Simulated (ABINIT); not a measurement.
ZrO2 in ABINIT: the effect of exchange share

Crystal: ZrO2.

```xyz
3
Lattice="0.0000 2.5451 2.5451 2.5451 0.0000 2.5451 2.5451 2.5451 0.0000" Properties=species:S:1:pos:R:3 pbc="T T T"
Zr    0.0000    0.0000    0.0000
O     3.8176    3.8176    3.8176
O     1.2725    1.2725    1.2725
```

Measurements of this composition are mostly on another form, of space group No. 14.

Alike in all runs:

```yaml
Program: ABINIT 10.8.3 (patched build)
Task: single point
Functional: PBE0
Potentials_or_basis: SPMS NC PBE v1.0
Cutoff: 952 eV
k_mesh: 3 × 3 × 3
Occupations: fermi-dirac, width 0.05 eV
Spin: no spin polarisation
Share_of_exact_exchange: 0.5
Most_SCF_steps: 60
```

**Question.** One run gave: gap on the mesh 6.33 eV. Which exchange share did it use?
A. 0.25
B. 0.35
C. 0.15
D. 0.05
E. 0.5

**Answer.** A.

```tsv
exchange share	gap on the mesh (eV)
0.25	6.33
0.05	4.36
0.15	5.33
0.35	7.35
0.5	8.92
```

Caveats: all runs use coarse meshes; exact exchange is summed on a coarse mesh, which widens gaps by tenths of an eV.

Timing: 5 timed runs behind this (PBE0 single point; inputs of 3 atoms) took 3.2 to 8.4 min of wall time each (median 5.1 min), on 4 MPI ranks of Arm Neoverse V1. Launch command: `mpirun --bind-to none -np 4 abinit run.abi > log 2>&1`. The hosts were shared, so the times are rough.
